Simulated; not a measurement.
The system is EuN.

```
Eu N
1.0
     0.00000    2.50700    2.50700
     2.50700    0.00000    2.50700
     2.50700    2.50700    0.00000
Eu N
1 1
Direct
  0.00000 0.00000 0.00000
  0.50000 0.50000 0.50000
```

Base run:

- Program: an electronic-structure code
- Functional: PBE
- Potentials or basis: built-in PAW
- Cutoff: 420 eV (not typed: the program's choice for these potentials)
- k mesh: 9 × 9 × 9
- Occupations: gaussian, width 0.02 eV
- Spin: collinear spin, ferromagnetic start
- Starting moments: [7.0, 0.0] μB

Its results: band gap on the k mesh none (metal or under the smearing width); pressure 1.9 GPa; net moment 6.00 μB per cell; site moments Eu +6.15; N -0.39 μB.

The run is repeated on the same cell with these changes: functional from PBE to RPBE; occupations from gaussian, width 0.02 eV to gaussian, width 0.1 eV. What comes out?

Band gap on the k mesh none (metal or under the smearing width); pressure 5.5 GPa; net moment 6.00 μB per cell; site moments Eu +6.16; N -0.40 μB.

Caveats: spin-orbit coupling is left out, which moves the levels of the heavy elements; a cell with one magnetic atom can't hold antiferromagnetic order, which such compounds often take; without U or exact exchange the f levels are misplaced, which can close gaps and shift moments and volumes; the PAW data sets come from PBE, with cores solved anew for the run's functional, which leaves a small shift of forces and pressure (some runs).

Wall-clock times with 2 atoms in the input: PBE single point, 4.5 s; RPBE single point, 4.7 s. They ran on 2 threads of Intel Xeon Platinum 8375C (Ice Lake). Launch command: `dft run input.yaml --threads 2 --pin off --max-ram 5632MiB --backend cpu --events-out ev --progress --plain --runs-dir out`. This isn't a like-for-like benchmark. The hosts were shared, and the program was a development build.
